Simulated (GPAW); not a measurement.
Crystal: ZrPt.

```xyz
2
Lattice="3.3601 0.0000 0.0000 0.0000 3.3601 0.0000 0.0000 0.0000 3.3601" Properties=species:S:1:pos:R:3 pbc="T T T"
Pt    0.0000    0.0000    0.0000
Zr    1.6801    1.6801    1.6801
```

The cell comes from a database or a generator and needn't be the stable form of this composition.

```yaml
Program: GPAW 26.7.0
Task: single point
Functional: PBE
Potentials_or_basis: GPAW PAW data sets (gpaw-data 1.2.1)
Cutoff: 600 eV
Basis: pw
k_mesh: 8 × 8 × 8
Occupations: fermi-dirac, width 0.05 eV
Spin: no spin polarisation
```

On this cell: pressure -1.0 GPa; largest force zero by symmetry; band gap on the k mesh none (metal or under the smearing width).

The same run follows on a disturbed copy (atoms moved at random, drawn with an rms of 0.05 Å):

```
CELL_PARAMETERS angstrom
3.36011 0.00000 0.00000
0.00000 3.36011 0.00000
0.00000 0.00000 3.36011
ATOMIC_POSITIONS crystal
Pt 0.00373 0.99962 0.99883
Zr 0.50490 0.50364 0.50768
```

Task: What does the disturbed cell give?

Result: The energy (extrapolated to zero smearing) moves by +0.8 meV/atom; pressure -0.9 GPa; largest force 0.096 eV/Å; band gap on the k mesh none (metal or under the smearing width).

Forces in eV/Å, atoms in the order of the input:
```
Pt   0.011  0.039  0.086
Zr  -0.011 -0.039 -0.086
```

Time and hardware: of two timed runs behind this (PBE single point; inputs of 2 atoms), the shorter took 22 s of wall time and the longer 2.4 min, on one thread of Arm Neoverse V1. The hosts were shared with other jobs, which can slow a run.
